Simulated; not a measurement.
CsI:

```
Cs I
1.0
     4.56670    0.00000    0.00000
     0.00000    4.56670    0.00000
     0.00000    0.00000    4.56670
Cs I
1 1
Cartesian
  0.0000 0.0000 0.0000
  2.2833 2.2833 2.2833
```

Base run:

* Program: an electronic-structure code
* Functional: PBE
* Potentials or basis: all-electron LAPW, scalar-relativistic
* Cutoff: 90 eV (chosen from the basis error)
* Basis error allowed: 0.001 eV/atom
* k mesh: 6 × 6 × 6
* Occupations: gaussian, width 0.015 eV
* Spin: no spin polarisation

Its results: band gap on the k mesh 3.89 eV, indirect (least direct gap 3.97 eV); pressure 0.8 GPa.

Q: The run is repeated on the same cell with these changes: functional from PBE to RPBE; occupations from gaussian, width 0.015 eV to fermi-dirac, width 0.05 eV. What comes out?

A: Band gap on the k mesh 4.17 eV, indirect (least direct gap 4.26 eV); pressure 2.0 GPa.

Caveats: spin-orbit coupling is left out, which moves the levels of the heavy elements.

Wall time of the runs with 2 atoms in the input: PBE single point, 4.2 s; RPBE band structure, 6 s. They ran on one thread of Arm Neoverse V2. This isn't a like-for-like benchmark. The hosts were shared, so the times are rough. The program was a development build.
